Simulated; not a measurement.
# MoSi2 (Si2Mo-type): a single-point run

Wanted: a converged single-point run for MoSi2 (Si2Mo-type), and a check of what comes out. The structure is shown as the input types it.

Computed with an electronic-structure code (DFT r2SCAN, scalar-relativistic, plane waves, PAW, unless a step's input says otherwise).

## 1. The starting structure

It takes space group I4/mmm (No. 139, tetragonal). Conventional cell: a = 3.202 Å, b = 3.202 Å, c = 7.817 Å, α = 90.00°, β = 90.00°, γ = 90.00°. Around Si (site symmetry 4mm) lie 5 Si at 2.58 to 2.63 Å and 5 Mo at 2.60 to 2.62 Å. Mo (site symmetry 4/mmm) is surrounded by 10 Si at 2.60 to 2.62 Å.

Coordinates:

```
Si Mo
1.0
    -1.60104    1.60104    3.90839
     1.60104   -1.60104    3.90839
     1.60104    1.60104   -3.90839
Si Mo
2 1
Direct
  0.33528 0.33528 0.00000
  0.66472 0.66472 0.00000
  0.00000 0.00000 0.00000
```

## 2. The run

input.yaml

```yaml
crystal:
  lattice:
    - [-1.6010447289, 1.6010447289, 3.9083925469]
    - [1.6010447289, -1.6010447289, 3.9083925469]
    - [1.6010447289, 1.6010447289, -3.9083925469]
  atoms:
    - { symbol: Si, position: [0.3352808695, 0.3352808695, 0.0] }
    - { symbol: Si, position: [0.6647191305, 0.6647191305, 0.0] }
    - { symbol: Mo, position: [0.0, 0.0, 0.0] }
basis:
  ecutwfc: 500
  ecutrho_ratio: 4
kpoints:
  mp_grid: { grid: [14, 14, 14] }
hamiltonian:
  xc: r2scan
scf:
  occupations: { method: gaussian, width: 0.05 }
  mixing: { algorithm: anderson, beta: 0.005, ndim: 1 }
  max_iter: 80
output:
  forces: true
  stress: true
```

Launch:

```bash
$ dft run input.yaml --threads 4 --pin off --max-ram 7168MiB --backend cpu --events-out ev --progress --plain --runs-dir out
```

What happens when this is run?

This run ends as converged. Convergence says nothing about whether the input makes sense.

In the input, scf.mixing.algorithm is anderson; scf.mixing.beta is 0.005; scf.mixing.ndim is 1. The risk: mixing too weak. The residual crept for many cycles and then fell at once, which so weak a step can't do by itself: the program changed its mixing. Several mixing settings were changed at once, so this run can't tell how much each is to blame.

To check: delete scf.mixing.algorithm, scf.mixing.beta and scf.mixing.ndim (the default then holds).

Timing: of two timed runs behind this (inputs of 3 atoms), the shorter needed 25 s of wall time and the longer 29 s, on 4 threads of Arm Neoverse V2. Of these: r2SCAN single point, 25 s. The hosts were shared, and the program was a development build.
